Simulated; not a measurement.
Computed with DFT PBE, scalar-relativistic, plane waves, PAW. Settings: cutoff 420 eV, Γ-centred meshes no coarser than 0.19 Å⁻¹ for metals and 0.3 Å⁻¹ for insulators (2π included), Gaussian smearing.

Temperature and zero-point effects are left out. The comparison covers the computed candidates alone. The k mesh leaves about 4 meV/atom of noise in metals. Spin–orbit coupling is left out. No run is spin-polarised.

6 distinct structures were compared, and 5 of them are shown here.

Q: Which of these relaxed structures of Ta2N is the lowest in energy?
A.

```cif
data_structure
_symmetry_space_group_name_H-M 'I4/mcm'
_symmetry_Int_Tables_number 140
_cell_length_a 5.4515
_cell_length_b 5.4515
_cell_length_c 5.2306
_cell_angle_alpha 90.000
_cell_angle_beta 90.000
_cell_angle_gamma 90.000
_cell_volume 155.45
loop_
_atom_site_label
_atom_site_type_symbol
_atom_site_symmetry_multiplicity
_atom_site_Wyckoff_symbol
_atom_site_fract_x
_atom_site_fract_y
_atom_site_fract_z
_atom_site_occupancy
Ta1 Ta 8 h 0.68139 0.18139 0.00000 1
N1 N 4 a 0.00000 0.00000 0.75000 1
```

B.

```cif
data_structure
_symmetry_space_group_name_H-M 'I4/mmm'
_symmetry_Int_Tables_number 139
_cell_length_a 2.7812
_cell_length_b 2.7812
_cell_length_c 10.2228
_cell_angle_alpha 90.000
_cell_angle_beta 90.000
_cell_angle_gamma 90.000
_cell_volume 79.07
loop_
_atom_site_label
_atom_site_type_symbol
_atom_site_symmetry_multiplicity
_atom_site_Wyckoff_symbol
_atom_site_fract_x
_atom_site_fract_y
_atom_site_fract_z
_atom_site_occupancy
Ta1 Ta 4 e 0.00000 0.00000 0.36511 1
N1 N 2 a 0.00000 0.00000 0.00000 1
```

C.

```cif
data_structure
_symmetry_space_group_name_H-M 'P-31m'
_symmetry_Int_Tables_number 162
_cell_length_a 5.3141
_cell_length_b 5.3141
_cell_length_c 4.9555
_cell_angle_alpha 90.000
_cell_angle_beta 90.000
_cell_angle_gamma 120.000
_cell_volume 121.19
loop_
_atom_site_label
_atom_site_type_symbol
_atom_site_symmetry_multiplicity
_atom_site_Wyckoff_symbol
_atom_site_fract_x
_atom_site_fract_y
_atom_site_fract_z
_atom_site_occupancy
Ta1 Ta 6 k 0.66690 0.66690 0.75301 1
N1 N 2 d 0.66667 0.33333 0.50000 1
N2 N 1 a 0.00000 0.00000 0.00000 1
```

D.

```cif
data_structure
_symmetry_space_group_name_H-M 'Pnnm'
_symmetry_Int_Tables_number 58
_cell_length_a 4.9296
_cell_length_b 5.4367
_cell_length_c 3.0106
_cell_angle_alpha 90.000
_cell_angle_beta 90.000
_cell_angle_gamma 90.000
_cell_volume 80.68
loop_
_atom_site_label
_atom_site_type_symbol
_atom_site_symmetry_multiplicity
_atom_site_Wyckoff_symbol
_atom_site_fract_x
_atom_site_fract_y
_atom_site_fract_z
_atom_site_occupancy
Ta1 Ta 4 g 0.23858 0.33644 0.00000 1
N1 N 2 a 0.00000 0.00000 0.00000 1
```

E.

```cif
data_structure
_symmetry_space_group_name_H-M 'P-3m1'
_symmetry_Int_Tables_number 164
_cell_length_a 3.1011
_cell_length_b 3.1011
_cell_length_c 4.8819
_cell_angle_alpha 90.000
_cell_angle_beta 90.000
_cell_angle_gamma 120.000
_cell_volume 40.66
loop_
_atom_site_label
_atom_site_type_symbol
_atom_site_symmetry_multiplicity
_atom_site_Wyckoff_symbol
_atom_site_fract_x
_atom_site_fract_y
_atom_site_fract_z
_atom_site_occupancy
Ta1 Ta 2 d 0.66667 0.33333 0.74490 1
N1 N 1 a 0.00000 0.00000 0.00000 1
```

A: C. The P-31m (No. 162) one; the nearest of the others lies 32 meV/atom higher.

Wall time of the runs, where recorded: PBE relaxation (2 atoms), 25 s on one thread; PBE cell relaxation (9 runs, 3 to 30 atoms), 17 s to 6.6 min each on 1 to 4 threads. They ran on Intel Xeon 6975P-C (Granite Rapids) or Intel Xeon Platinum 8259CL (Skylake/Cascade Lake), where recorded. Each time covers all that its run computed. Some hosts were shared with other jobs. The program was a development build.
